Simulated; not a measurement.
SiNi3:

```
Ni Si
1.0
     1.29280    0.74640    7.66199
    -1.29280    0.74640    7.66199
     0.00000   -1.49280    7.66199
Ni Si
3 1
Cartesian
  0.0000 0.0000 5.8553
  0.0000 0.0000 11.4930
  0.0000 0.0000 17.1307
  0.0000 0.0000 0.0000
```

The cell comes from a database or a generator and needn't be the stable form of this composition.

Base run:

```yaml
Program: an electronic-structure code
Functional: r2SCAN
Potentials_or_basis: all-electron LAPW, scalar-relativistic
Cutoff: 280 eV (chosen from the basis error)
Basis_error_allowed: 0.002 eV/atom
k_mesh: 12 × 12 × 12
Occupations: fermi-dirac, width 0.05 eV
Spin: collinear spin, ferromagnetic start
Starting_moments: "[1.0, 1.0, 1.0, 0.0] μB"
```

Its results: pressure -3.8 GPa; net moment 1.31 μB per cell; site moments Ni +0.25, +0.89; Si -0.00 μB; largest force 0.007 eV/Å.

Task: The run is repeated on the same cell with these changes: functional from r2SCAN to LDA. What comes out?

Result: Pressure -12.6 GPa; net moment 0.22 μB per cell; site moments Ni +0.03, +0.18; Si -0.00 μB; largest force 0.107 eV/Å.

Caveats: the starting moments weren't kept (some runs).

Wall-clock times with 4 atoms in the input: LDA band structure, 1.7 min; r2SCAN band structure, 6.3 min. They ran on 4 threads of Arm Neoverse V2. The times give a sense of scale, and aren't a controlled comparison. The hosts were shared, and the program was a development build.
